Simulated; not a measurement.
Equation of state of CaSi2

```
CELL_PARAMETERS angstrom
3.85000 0.00000 0.00000
-1.92500 3.33420 0.00000
0.00000 0.00000 5.20000
ATOMIC_POSITIONS crystal
Ca 0.00000 0.00000 0.00000
Si 0.33333 0.66667 0.40000
Si 0.66667 0.33333 0.60000
```

The geometry is COD entry 1536814, unchecked; take it as a test cell.

Levels of theory: DFT, LDA, all-electron LAPW, scalar-relativistic; DFT, LDA, PAW with the program's default frozen-core files, scalar-relativistic.

For LAPW: a Γ-centred 11×11×7 k mesh, Fermi–Dirac smearing of 0.08 eV, basis error target 0.5 meV/atom, no spin polarisation. PAW takes a cutoff of 420 eV at this cell (files made with PBE, cores remade for this functional). The runs share mesh, smearing and spin set-up. Plane-wave (PAW) pressures include the program's estimate of the Pulay term.

The cell above is scaled evenly, with fractional coordinates and shape held.

```json
{"V/V(cell)": "0.9400", "V (Å³/atom)": "20.915", "P, LAPW (GPa)": "-1.13", "P, PAW (GPa)": "-1.10"}
{"V/V(cell)": "0.9600", "V (Å³/atom)": "21.360", "P, LAPW (GPa)": "-2.47", "P, PAW (GPa)": "-2.45"}
{"V/V(cell)": "0.9800", "V (Å³/atom)": "21.805", "P, LAPW (GPa)": "-3.67", "P, PAW (GPa)": "-3.65"}
{"V/V(cell)": "0.9900", "V (Å³/atom)": "22.028", "P, LAPW (GPa)": "-4.22", "P, PAW (GPa)": "-4.20"}
{"V/V(cell)": "1.0000", "V (Å³/atom)": "22.250", "P, LAPW (GPa)": "-4.75", "P, PAW (GPa)": "-4.73"}
{"V/V(cell)": "1.0100", "V (Å³/atom)": "22.473", "P, LAPW (GPa)": "?", "P, PAW (GPa)": "?"}
{"V/V(cell)": "1.0200", "V (Å³/atom)": "22.695", "P, LAPW (GPa)": "-5.70", "P, PAW (GPa)": "-5.69"}
{"V/V(cell)": "1.0400", "V (Å³/atom)": "23.140", "P, LAPW (GPa)": "-6.56", "P, PAW (GPa)": "-6.55"}
{"V/V(cell)": "1.0600", "V (Å³/atom)": "23.585", "P, LAPW (GPa)": "-7.33", "P, PAW (GPa)": "-7.31"}
```

Problem. Fill in the row V/V(cell) = 1.0100.

Solution. P, LAPW (GPa) = -5.24, P, PAW (GPa) = -5.22.

Run times: 18 timed runs behind this (inputs of 3 atoms) took 5.5 to 45 s of wall time each (median 28 s), on one thread of Arm Neoverse V1. Launch command: `dft run input.yaml --threads 1 --pin off --max-ram 4096MiB --backend cpu --events-out ev --progress --plain --runs-dir out`. The hosts were shared, and the program was a development build.
